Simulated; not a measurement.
**Run record: CaMnSn**

We look at CaMnSn: the coordinates of a database entry, unrelaxed (space group P4/nmm), with 6 atoms per cell. Forces or pressure are large there, so the entry is far from the computed equilibrium and may be faulty or of a sample under other conditions. Source: COD entry 1539717, which need not be the ambient phase.

All numbers below come from an electronic-structure code, DFT, PBE, PAW, plane waves, scalar-relativistic.

Input file:

```yaml
crystal:
  lattice:
    - [4.484, 0.0, 0.0]
    - [0.0, 4.484, 0.0]
    - [0.0, 0.0, 7.507]
  atoms:
    - { symbol: Mn, position: [0.0, 0.0, 0.0] }
    - { symbol: Mn, position: [0.5, 0.5, 0.0] }
    - { symbol: Sn, position: [0.0, 0.5, 0.737] }
    - { symbol: Sn, position: [0.5, 0.0, 0.263] }
    - { symbol: Ca, position: [0.0, 0.5, 0.168] }
    - { symbol: Ca, position: [0.5, 0.0, 0.832] }
hamiltonian:
  xc: pbe
  pseudopotentials: { kind: paw }
basis:
  ecutwfc: 420
kpoints:
  mp_grid: { grid: [6, 6, 3] }
scf:
  occupations: { method: fermi_dirac, width: 0.1 }
  lower_state_search: "off"
output:
  forces: true
  stress: true
magnetization:
  spin_polarized: true
```

What the program printed (shortened):

```
band count auto-derived: 50 (N_el = 78.0; filled up to band 39; 47 by the electrons, moments and atoms)
Pseudopotentials: kind: paw
Pseudopotential: Mn, paw, valence charge 15, recommended cutoff 420 eV (normal), Mn.paw
Pseudopotential: Sn, paw, valence charge 14, recommended cutoff 420 eV (normal), Sn.paw
Pseudopotential: Ca, paw, valence charge 10, recommended cutoff 420 eV (normal), Ca.paw
Functional definition: PBE
Crystal: 6 atoms, lattice volume = 150.938 Å³
Basis set: ecut = 420 eV, 2969 PW (Γ), exchange–correlation on 60×60×108 points (8 copies of the dense FFT grid, shifted against one another)
Bands: 50, of which v1, the nominal top of the filled ones, is band 39 counted from 1 (38 counted from 0)
Symmetry: 16 space group operations
Space group: P4/nmm (ITA 129), of the structure as read, at distance tolerance 5.3e-5 Å
k-points: 20 of 108
Non-local potential: Mn, projectors of the file, l = 0: 3, l = 1: 2, l = 2: 3, l = 3: 1
Non-local potential: Sn, projectors of the file, l = 0: 2, l = 1: 2, l = 2: 2, l = 3: 2
Non-local potential: Ca, projectors of the file, l = 0: 3, l = 1: 2, l = 2: 2
Initial density: superposition of atomic densities (chi_scale 0.1, normalization cell, long waves kept (reshape's long-wave potential 0.09 eV rms))
Initial wavefunctions: pseudopotential atomic-orbital guess
Functional: x = pbe(κ = 0.804, μ = 0.2195149727645171), c = pbe(β = 0.06672455060314922)
SCF iter   1: F=—  HF=-23496.286584 eV  |F-HF|=—  |Δ(HF+E_count)|=         —  Δρ=1.30e-1 (↑1.30e-1 ↓1.30e-1)  dr2=2.15e2  dr2_m=0.00e0  M=0.000 μB ∫|m|=0.000 μB  β_m=0.30  ethr=3.10e-3  ⟨swp⟩=10.2  Hψ=4914  notcnv=0  defer=12
preconditioner: auto → Kerker (q_TF=auto, 2.444 Å⁻¹)  [metal: Δε(μ)=0.049 eV  Ē_g=13.788 eV  σ=0.100 eV  W_gap=0.12  n_scr=36 (ndim 8)  ℏωp=23.0 eV  f_vac=0.027  D(μ)=2.91/eV (n_scr^D=16)]
spin=Collinear: Kerker preconditioning applied to the charge; magnetization (m = ρ↑ − ρ↓) channel mixes plain (no charge-response kernel on spin).
SCF iter   2: F=—  HF=-23488.457137 eV  |F-HF|=—  |Δ(HF+E_count)|=    7.83e0  Δρ=1.20e-1 (↑1.20e-1 ↓1.20e-1)  dr2=8.63e1  dr2_m=0.00e0  M=0.000 μB ∫|m|=0.000 μB  β_m=0.24  ethr=3.10e-3  ⟨swp⟩=4.6  Hψ=2687  notcnv=0  defer=32
SCF iter   3: F=—  HF=-23481.661347 eV  |F-HF|=—  |Δ(HF+E_count)|=    6.80e0  Δρ=2.93e-2 (↑2.93e-2 ↓2.93e-2)  dr2=3.90e1  dr2_m=0.00e0  M=0.000 μB ∫|m|=0.000 μB  β_m=0.36  ethr=3.10e-3  ⟨swp⟩=4.0  Hψ=2549  notcnv=0
SCF iter   4: F=—  HF=-23476.270822 eV  |F-HF|=—  |Δ(HF+E_count)|=    5.39e0  Δρ=1.12e-2 (↑1.12e-2 ↓1.12e-2)  dr2=2.88e0  dr2_m=0.00e0  M=0.000 μB ∫|m|=0.000 μB  β_m=0.38  ethr=3.10e-3  ⟨swp⟩=4.2  Hψ=2410  notcnv=0  defer=23
SCF iter   5: F=—  HF=-23475.968419 eV  |F-HF|=—  |Δ(HF+E_count)|=   3.02e-1  Δρ=9.96e-3 (↑9.96e-3 ↓9.96e-3)  dr2=1.24e0  dr2_m=0.00e0  M=0.000 μB ∫|m|=0.000 μB  β_m=0.67  ethr=3.10e-3  ⟨swp⟩=3.5  Hψ=1470  notcnv=0  defer=14
SCF iter   6: F=—  HF=-23469.253376 eV  |F-HF|=—  |Δ(HF+E_count)|=    6.72e0  Δρ=1.39e-1 (↑1.28e-1 ↓1.39e-1)  dr2=9.71e-1  dr2_m=2.46e1  M=10.004 μB ∫|m|=10.004 μB  ethr=1.59e-3  ⟨swp⟩=3.4  Hψ=1497  notcnv=0  defer=14
Mixer restart at iter 6: flushing history
SCF iter   7: F=—  HF=-23476.519160 eV  |F-HF|=—  |Δ(HF+E_count)|=         —  Δρ=2.16e-2 (↑1.10e-2 ↓2.16e-2)  dr2=1.55e0  dr2_m=2.29e-1  M=7.481 μB ∫|m|=7.607 μB  β_m=0.67  ethr=1.24e-3  ⟨swp⟩=6.5  Hψ=4892  notcnv=0  defer=28
[... 5 iterations left out ...]
SCF iter  13: F=—  HF=-23476.865280 eV  |F-HF|=—  |Δ(HF+E_count)|=   2.93e-4  Δρ=1.83e-4 (↑1.83e-4 ↓1.67e-4)  dr2=3.76e-4  dr2_m=2.29e-6  M=6.244 μB ∫|m|=7.140 μB  β_m=0.93  ethr=2.17e-6  ⟨swp⟩=2.0  Hψ=2509  notcnv=0  defer=20
SCF iter  14: F=—  HF=-23476.865274 eV  |F-HF|=—  |Δ(HF+E_count)|=   5.89e-6  Δρ=1.91e-4 (↑1.91e-4 ↓9.52e-5)  dr2=1.54e-4  dr2_m=5.73e-6  M=6.244 μB ∫|m|=7.140 μB  β_m=0.96  ethr=4.82e-7  ⟨swp⟩=1.3  Hψ=1995  notcnv=0  defer=20
SCF iter  15: F=—  HF=-23476.865271 eV  |F-HF|=—  |Δ(HF+E_count)|=   3.08e-6  Δρ=1.40e-4 (↑2.85e-5 ↓1.40e-4)  dr2=4.61e-5  dr2_m=5.84e-6  M=6.253 μB ∫|m|=7.145 μB  β_m=0.98  ethr=1.97e-7  ⟨swp⟩=2.0  Hψ=2348  notcnv=0  defer=20
SCF iter  16: F=—  HF=-23476.865264 eV  |F-HF|=—  |Δ(HF+E_count)|=   7.11e-6  Δρ=2.99e-5 (↑9.43e-6 ↓2.99e-5)  dr2=1.23e-6  dr2_m=3.36e-7  M=6.254 μB ∫|m|=7.146 μB  β_m=0.87  ethr=5.91e-8  ⟨swp⟩=1.6  Hψ=2186  notcnv=0  defer=20
SCF iter  17: F=—  HF=-23476.865264 eV  |F-HF|=—  |Δ(HF+E_count)|=   2.12e-8  Δρ=1.82e-5 (↑1.82e-5 ↓7.07e-6)  dr2=1.26e-6  dr2_m=5.76e-8  M=6.254 μB ∫|m|=7.146 μB  β_m=0.84  ethr=1.58e-9  ⟨swp⟩=2.1  Hψ=3508  notcnv=0  defer=20
SCF iter  18: F=—  HF=-23476.865264 eV  |F-HF|=—  |Δ(HF+E_count)|=   3.56e-8  Δρ=1.29e-5 (↑1.29e-5 ↓9.01e-6)  dr2=8.80e-7  dr2_m=1.28e-8  M=6.254 μB ∫|m|=7.146 μB  β_m=0.90  ethr=1.58e-9  ⟨swp⟩=1.1  Hψ=1982  notcnv=0  defer=20
SCF iter  19: F=-23476.865264 eV  HF=-23476.865264 eV  |F-HF|=3.10e-9  |Δ(HF+E_count)|=   5.44e-8  Δρ=1.96e-6 (↑1.96e-6 ↓7.39e-7)  dr2=5.57e-9  dr2_m=2.13e-9  M=6.254 μB ∫|m|=7.147 μB  ethr=1.28e-10  ⟨swp⟩=3.0  Hψ=7091  notcnv=0
SCF 1 converged in 19 iterations: F = -23476.865264 eV  dr2 = 5.57e-9
  greatest PAW one-centre occupation: 1.002 electrons in one spin orbital (limit 2), on the Mn atom at site 1 (counted from 0), in its partial waves of l = 1
SCF converged after 19 iterations
Magnetization: 6.2544 μB (42.1272 up, 35.8728 down)
Absolute magnetization: 7.1666 μB (∫|ρ↑−ρ↓|, with the PAW one-centre terms)
Spin contamination: 0.4771 ħ² per cell (⟨S²⟩ above its minimum at these occupations)
Per-site moments (μB) at R_I (Å): [(3.0350, 1.0611), (3.0350, 1.0611), (-0.0919, 1.2323), (-0.0919, 1.2323), (0.0377, 1.0611), (0.0377, 1.0611)]
Free energy (F): -23476.865264 eV
Harris-Foulkes:  -23476.865264 eV  (|F-HF|=3.10e-9)
Internal energy: -23476.681590 eV  (E = F + TS)
E sigma→0 (E₀):  -23476.773427 eV
Entropy (-TS):   -0.183674 eV (-30.612 meV/atom)
Fermi energy:    9.026084 eV
--- Per-component energies (eV) ---
  E_band       = -1092.144676
  E_kinetic    = 1553.403751
  E_local      = -11236.062694  (includes V_loc(G=0)·N_el)
  E_nonlocal   = 561.414942
  E_hartree    = 5156.001856
  E_xc         = -1268.193775
  E_vxc        = -827.329763  (∫ρ·V_xc dr)
  E_paw        = -12600.778479  (= ΣΔE_a)
  E_vpaw       = -1455.565823  (= ΣTr[D̂ρ^β])
  E_aug_tail   = -0.000032  (compensation charges beyond the density's cutoff)
  E_ewald      = -5642.467158
  E_smearing   = -0.183674  (= −TS)
  E_closure    = -0.000000  (closes the sum)
  Σ components = -23476.865264   (vs F -23476.865264, Δ=0.00e0)
--- Forces (eV/Å), atoms counted from 1 ---
  atom   1  Mn     0.00000000     0.00000000    -0.00000000
  atom   2  Mn     0.00000000     0.00000000     0.00000000
  atom   3  Sn     0.00000000     0.00000000     0.62861927
  atom   4  Sn     0.00000000     0.00000000    -0.62861927
  atom   5  Ca     0.00000000     0.00000000     3.17819254
  atom   6  Ca     0.00000000     0.00000000    -3.17819254
  max |Σ_I F_I| component: 0.00e0 eV/Å
--- Stress (GPa, compression-positive) ---
        8.969448       0.000000       0.000000
        0.000000       8.969448       0.000000
        0.000000       0.000000       2.659250
  P = ⅓ Tr σ = 6.8660 GPa (68.660 kbar)
```

Among 13 converged runs of this cell from various starts and settings, this end is 43.6 meV/atom above the lowest found (antiferromagnetic, site moments Mn1 3.12, Mn2 -3.12 μB, total 0.00 μB per cell, no gap on the k-mesh).

The mesh is too coarse to rank close states of a metal with certainty: differences of some tens of meV/atom may change, at times in sign. No moments are typed, so the program seeds parallel moments of its own.

The run took 27 s on 2 threads of Arm Neoverse N1, on a shared host, peak memory 0.56 GiB.
